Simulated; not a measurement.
VPPbO6: do the settings matter for the field gradients?

This input was run with an electronic-structure code:

```yaml
crystal:
  lattice:
    - [5.5016, 0.0, 0.0]
    - [0.0, 9.8959, 0.0]
    - [-0.0702477655, 0.0, 8.5091100364]
  atoms:
    - { symbol: V, position: [0.3366, 0.5884, 0.4117] }
    - { symbol: V, position: [0.6634, 0.0884, 0.0883] }
    - { symbol: V, position: [0.6634, 0.4116, 0.5883] }
    - { symbol: V, position: [0.3366, 0.9116, 0.9117] }
    - { symbol: P, position: [0.6626, 0.3889, 0.2146] }
    - { symbol: P, position: [0.3374, 0.8889, 0.2854] }
    - { symbol: P, position: [0.3374, 0.6111, 0.7854] }
    - { symbol: P, position: [0.6626, 0.1111, 0.7146] }
    - { symbol: Pb, position: [0.8579, 0.68225, 0.0719] }
    - { symbol: Pb, position: [0.1421, 0.18225, 0.4281] }
    - { symbol: Pb, position: [0.1421, 0.31775, 0.9281] }
    - { symbol: Pb, position: [0.8579, 0.81775, 0.5719] }
    - { symbol: O, position: [0.081, 0.6297, 0.331] }
    - { symbol: O, position: [0.919, 0.1297, 0.169] }
    - { symbol: O, position: [0.919, 0.3703, 0.669] }
    - { symbol: O, position: [0.081, 0.8703, 0.831] }
    - { symbol: O, position: [0.692, 0.5709, 0.525] }
    - { symbol: O, position: [0.308, 0.0709, 0.975] }
    - { symbol: O, position: [0.308, 0.4291, 0.475] }
    - { symbol: O, position: [0.692, 0.9291, 0.025] }
    - { symbol: O, position: [0.519, 0.5246, 0.2266] }
    - { symbol: O, position: [0.481, 0.0246, 0.2734] }
    - { symbol: O, position: [0.481, 0.4754, 0.7734] }
    - { symbol: O, position: [0.519, 0.9754, 0.7266] }
    - { symbol: O, position: [0.882, 0.4226, 0.115] }
    - { symbol: O, position: [0.118, 0.9226, 0.385] }
    - { symbol: O, position: [0.118, 0.5774, 0.885] }
    - { symbol: O, position: [0.882, 0.0774, 0.615] }
    - { symbol: O, position: [0.256, 0.6639, 0.621] }
    - { symbol: O, position: [0.744, 0.1639, 0.879] }
    - { symbol: O, position: [0.744, 0.3361, 0.379] }
    - { symbol: O, position: [0.256, 0.8361, 0.121] }
    - { symbol: O, position: [0.499, 0.7804, 0.362] }
    - { symbol: O, position: [0.501, 0.2804, 0.138] }
    - { symbol: O, position: [0.501, 0.2196, 0.638] }
    - { symbol: O, position: [0.499, 0.7196, 0.862] }
kpoints:
  mp_grid: { grid: [4, 2, 3] }
scf:
  occupations: { method: fermi_dirac, width: 0.02 }
hamiltonian:
  xc: pbe
  pseudopotentials: { kind: paw }
  hubbard: { sites: [{ species: V, l: d, u_eff: 4.0 }], double_counting: amf }
output:
  forces: true
  stress: true
  populations: true
  efg:
    quadrupole_moments_barn: { V: -0.052, O: -0.02558 }
    contact_densities: true
```

```sh
dft run input.yaml --threads 4 --pin off --max-ram 8192MiB --backend cpu --events-out ev --progress --plain --runs-dir out
```

It converged. Of its output the block on the nuclei alone is shown, without the SCF iterations, energies, forces and stress (one atom of each set):

```
--- PAW observables at the nuclei: V_zz in 10²¹ V/m², potentials from the cell's mean, atoms counted from 1 ---
  atom   1  V  V_zz =    -8.494644   η = 0.7268   by run symmetry: allowed   C_q = +10.6808 MHz
            electrostatic potential = -2688.209911 V   contact ρ = 66015.930124 e/Å³
  atom   5  P  V_zz =    +1.865134   η = 0.6778   by run symmetry: allowed
            electrostatic potential = -1491.938635 V   contact ρ = 16007.980396 e/Å³
  atom   9  Pb V_zz =   -10.883159   η = 0.7251   by run symmetry: allowed
            electrostatic potential = -17476.313266 V   contact ρ = 16532898.079940 e/Å³
  atom  13  O  V_zz =    +2.868907   η = 0.3163   by run symmetry: allowed   C_q = -1.7745 MHz
            electrostatic potential = -623.126371 V   contact ρ = 2161.108120 e/Å³
  atom  17  O  V_zz =    -1.471169   η = 0.5888   by run symmetry: allowed   C_q = +0.9099 MHz
            electrostatic potential = -623.291355 V   contact ρ = 2160.107421 e/Å³
  atom  21  O  V_zz =    +8.738280   η = 0.4702   by run symmetry: allowed   C_q = -5.4048 MHz
            electrostatic potential = -623.070877 V   contact ρ = 2156.666571 e/Å³
  atom  25  O  V_zz =    +8.143514   η = 0.4298   by run symmetry: allowed   C_q = -5.0369 MHz
            electrostatic potential = -623.574677 V   contact ρ = 2156.953711 e/Å³
  atom  29  O  V_zz =    +9.239005   η = 0.6622   by run symmetry: allowed   C_q = -5.7145 MHz
            electrostatic potential = -623.062275 V   contact ρ = 2156.359147 e/Å³
  atom  33  O  V_zz =    +7.730247   η = 0.5708   by run symmetry: allowed   C_q = -4.7813 MHz
            electrostatic potential = -623.301531 V   contact ρ = 2156.846681 e/Å³
```

Task: Can these gradients be trusted, and how do they compare with a run on standard settings?

Result: As results of these settings, within the limits told below. Against the standard input the change is `hamiltonian.hubbard`: not typed → {sites: [{species: V, l: d, u_eff: 4.0}], double_counting: amf}. A site carries the number of its first atom; V_zz in 10²¹ V/m².

```
site  V_zz standard  η standard  V_zz here  η here
   V          -7.92        0.73      -8.49    0.73
   P           1.87        0.68       1.87    0.68
  Pb         -10.81        0.75     -10.88    0.73
 O13           3.44        0.11       2.87    0.32
 O17           2.28        0.56      -1.47    0.59
 O21           8.70        0.46       8.74    0.47
 O25           8.14        0.42       8.14    0.43
 O29           9.18        0.65       9.24    0.66
 O33           7.71        0.55       7.73    0.57
```

The largest change of V_zz along a kept axis is on V, from -7.92 to -8.49. The whole tensor moves most on O17, by 1.17 along its most changed direction. In per cent, |V_zz| changes by +7 on V, 0 on P, +1 on Pb, -17 to +1 on O (all sites that start above 0.5, bar those whose gradient vanishes or changes sign or whose main axis turns by over 40°). Where |V_zz| stays above 0.1 and the axes keep their order, η moves most on O13, from 0.11 to 0.32. On O17 the largest principal value lies along another axis in the second run, so the two V_zz can't be compared directly. SCF iterations: 10 and 13.

On the reference run: The calculated pressure of 6 GPa (PBE) comes partly from the unrelaxed atoms: it is 3.4 GPa once they are relaxed in the same cell. The largest force is 1.0 eV/Å, so the atoms aren't at the calculated equilibrium and relaxing them would move these values. Spin–orbit coupling is left out, which by the program's warning shifts gradients at and beside heavy atoms such as Pb by some per cent, and by up to a factor of two.

Run times: 3 timed runs behind this (inputs of 36 atoms) took 33 s to 2 min of wall time each, on 4 threads of Arm Neoverse V2. The hosts were shared with other jobs. The program was a development build.
